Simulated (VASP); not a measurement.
Crystal: CaCl2.

```
Ca Cl
1.0
     6.40524    0.00000    0.00000
     0.00000    6.40524    0.00000
     0.00000    0.00000    4.18433
Ca Cl
2 4
Direct
  0.00000 0.00000 0.00000
  0.50000 0.50000 0.50000
  0.19680 0.80320 0.50000
  0.30320 0.30320 0.00000
  0.80320 0.19680 0.50000
  0.69680 0.69680 0.00000
```

The cell comes from a database or a generator and needn't be the stable form of this composition.

* Program: VASP 6.6.1
* Task: relaxation of cell and atoms
* Functional: vdW-DF
* Potentials or basis: VASP PAW PBE potentials, release 64 (Ca_sv, Cl)
* Cutoff: 600 eV
* k mesh: 4 × 4 × 7
* Occupations: fermi-dirac, width 0.05 eV
* Spin: no spin polarisation

At the start: pressure 1.6 GPa; volume 28.61 Å³/atom.

Problem. Where does the relaxation end?

Solution. Over 12 steps the energy falls by 6.7 meV/atom and the volume is 29.94 Å³/atom (+4.6 %); space group P4_2/mnm (No. 136, to 0.05 Å).

Step by step:
```tsv
step	energy change (eV)	largest force (eV/Å)	pressure (GPa)	volume (Å³)
1	0.0000	0.0641	1.55	171.67
2	-0.0393	0.0003	0.17	178.66
3	-0.0398	0.0060	0.04	179.39
4	-0.0398	0.0078	0.01	179.57
5	-0.0400	0.0032	0.00	179.63
6	-0.0402	0.0064	-0.01	179.74
7	-0.0402	0.0065	-0.01	179.76
8	-0.0402	0.0055	0.01	179.66
9	-0.0402	0.0052	0.01	179.62
10	-0.0402	0.0041	0.03	179.55
11	-0.0402	0.0058	0.02	179.60
12	-0.0402	0.0035	0.02	179.61
```

Final structure:
```
CELL_PARAMETERS angstrom
6.51257 0.00000 0.00000
0.00000 6.51257 0.00000
0.00000 0.00000 4.23484
ATOMIC_POSITIONS crystal
Ca 0.00000 0.00000 0.00000
Ca 0.50000 0.50000 0.50000
Cl 0.19718 0.80282 0.50000
Cl 0.30282 0.30282 0.00000
Cl 0.80282 0.19718 0.50000
Cl 0.69718 0.69718 0.00000
```

Caveat: the PAW data sets were made with another functional, which shifts forces and pressure a little.

Time and hardware: the vdW-DF cell relaxation behind this (6 atoms in its input) needed 41 min (wall time) on one MPI rank of Intel Xeon Platinum 8259CL (Skylake/Cascade Lake). Launch command: `mpirun -np 1 vasp_std > vasp.out`. The host was shared with other jobs.
